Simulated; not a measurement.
# Relaxation of AgPd

Method: DFT PBE, scalar-relativistic, plane waves, PAW. Run with 420 eV cutoff, 15×15×4 k-mesh, Gaussian smearing of 0.10 eV, no spin polarisation.

What was changed: biaxial strain in the a-b plane, c and atoms relaxed: +3.0 %.

Input:

```yaml
crystal:
  lattice:
    - [2.9352947285, 0.0, 0.0]
    - [-1.4676473643, 2.5420398025, 0.0]
    - [0.0, 0.0, 13.7544832805]
  atoms:
    - { symbol: Ag, position: [0.0, 0.0, 0.0] }
    - { symbol: Ag, position: [0.6666666667, 0.3333333333, 0.3333333333] }
    - { symbol: Ag, position: [0.3333333333, 0.6666666667, 0.6666666667] }
    - { symbol: Pd, position: [0.6666666667, 0.3333333333, 0.8333333333] }
    - { symbol: Pd, position: [0.3333333333, 0.6666666667, 0.1666666667] }
    - { symbol: Pd, position: [0.0, 0.0, 0.5] }
basis:
  ecutwfc: 420
kpoints:
  mp_grid: { grid: [15, 15, 4] }
hamiltonian:
  xc: pbe
scf:
  occupations: { method: gaussian, width: 0.1 }
output:
  forces: true
  stress: true
  eigenvalues: true
relax:
  adjacent_minimum: "off"
  f_tol: 0.008
  max_steps: 40
  cell: { stress_tol: 0.015, fix: [a, b, gamma] }
```

F is the free energy. Steps run on the plane waves of an earlier cell, but the last one, and at times one on the way, on a freshly chosen basis, so a repeated geometry can differ a little in energy. The held parts of the cell keep their stress, so P needn't end at zero.

Steps:

```
step F − F(1) (eV) largest force component (eV/Å) V (Å³/atom) P (GPa)
   1         0.0000                           0.000       17.105    -4.32
   2        -0.0016                           0.000       16.968    -3.37
   3        -0.0020                           0.000       17.017    -3.72
   4        -0.0017                           0.000       17.017    -3.71
```

Relaxed structure:

```xyz
6
Lattice="2.9353 0.0000 0.0000 -1.4676 2.5420 0.0000 0.0000 0.0000 13.6834" Properties=species:S:1:pos:R:3 pbc="T T T"
Ag    0.0000    0.0000    0.0000
Ag    1.4676    0.8473    4.5611
Ag    0.0000    1.6947    9.1223
Pd    1.4676    0.8473   11.4028
Pd    0.0000    1.6947    2.2806
Pd    0.0000    0.0000    6.8417
```

The structure is trigonal, space group R-3m (No. 166). Conventional cell: a = 2.935 Å, b = 2.935 Å, c = 13.683 Å, α = 90.00°, β = 90.00°, γ = 120.00°. Around Ag (site symmetry -3m) lie 6 Pd at 2.84 Å and 6 Ag at 2.94 Å. Pd (site symmetry -3m) has 6 Ag at 2.84 Å and 6 Pd at 2.94 Å as nearest neighbours.

The run converged. The run took roughly 60 core-seconds.